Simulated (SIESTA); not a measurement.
The system is MnPd.

```
Pd Mn
1.0
     3.11013    0.00000    0.00000
     0.00000    3.11013    0.00000
     0.00000    0.00000    3.11013
Pd Mn
1 1
Direct
  0.50000 0.50000 0.50000
  0.00000 0.00000 0.00000
```

The cell comes from a database or a generator and needn't be the stable form of this composition.

Program: SIESTA 5.4.2. Alike in all runs: task single point; level PBE; potentials or basis PseudoDojo 0.4 standard (PBE files), DZP (energy shift 0.003 Ry; two zetas on semicore shells); spin collinear, ferromagnetic start; cell as given; k mesh 9 × 9 × 9; smearing fermi-dirac 0.05 eV; grid cutoff 800 Ry; energy shift 0.003 Ry.

Q: Order these runs on this cell by their pressure, lowest first.
A. fixed moment (μB) 5.0
B. fixed moment (μB) 2.0
C. fixed moment (μB) 1.0
D. fixed moment (μB) 4.0
E. fixed moment (μB) 3.0

A: C (-14.2 GPa), B (-10.9 GPa), E (-5.4 GPa), D (0.8 GPa), A (5.8 GPa).

Caveats: short orbitals over semicore shells can move pressures by several GPa; the basis of atomic orbitals isn't converged, which shifts pressures, moduli and gaps; the total moment is fixed, so each spin has its own Fermi level; the moment is held away from its start (some runs).

Time and hardware: 5 timed runs behind this (PBE single point; inputs of 2 atoms) needed 5.1 to 9 min of wall time each (median 5.2 min), on one thread of AMD EPYC 7R43 (Zen 3). The hosts were shared with other jobs.
